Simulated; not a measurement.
Crystal: ThSi2.

```xyz
3
Lattice="3.9850 0.0000 0.0000 -1.9925 3.4511 0.0000 0.0000 0.0000 4.2200" Properties=species:S:1:pos:R:3 pbc="T T T"
Th    0.0000    0.0000    0.0000
Si    1.9925    1.1504    2.1100
Si    0.0000    2.3007    2.1100
```

* Program: an electronic-structure code
* Task: relaxation of cell and atoms
* Functional: BLYP
* Potentials or basis: built-in PAW
* Cutoff: 420 eV (not typed: the program's choice for these potentials)
* k mesh: 8 × 8 × 6
* Occupations: fermi-dirac, width 0.05 eV
* Spin: no spin polarisation

At the start: volume 19.35 Å³/atom.

How do energy, volume and symmetry change on relaxing?

It ends after 8 steps and the volume is 21.66 Å³/atom (+12.0 %); space group P6/mmm (No. 191, to 0.05 Å).

Step by step:
```csv
step,energy change (eV),largest force (eV/Å),volume (Å³)
1,0.0000,0.0000,58.04
2,-0.2160,0.0000,64.77
3,-0.2783,0.0000,64.70
4,-0.2795,0.0000,64.85
5,-0.2795,0.0000,64.94
6,-0.2823,0.0000,64.94
7,-0.2823,0.0000,64.98
8,-0.2823,0.0000,64.98
```

Final structure:
```
Th Si
1.0
     4.20672    0.00000    0.00000
    -2.10336    3.64313    0.00000
     0.00000    0.00000    4.23992
Th Si
1 2
Direct
  0.00000 0.00000 0.00000
  0.66667 0.33333 0.50000
  0.33333 0.66667 0.50000
```

Caveat: the plane-wave basis is chosen anew once the cell has moved, so the energies of steps on either side of that aren't comparable; the PAW data sets come from PBE, with cores solved anew for the run's functional, which leaves a small shift of forces and pressure.

Time and hardware: the BLYP cell relaxation behind this (3 atoms in its input) took 14 s of wall time on 2 threads of Arm Neoverse V1, with a peak memory of 0.38 GiB. Launch command: `dft run input.yaml --threads 2 --pin off --max-ram 5632MiB --backend cpu --events-out ev --progress --plain --runs-dir out`. The host was shared, and the program was a development build.
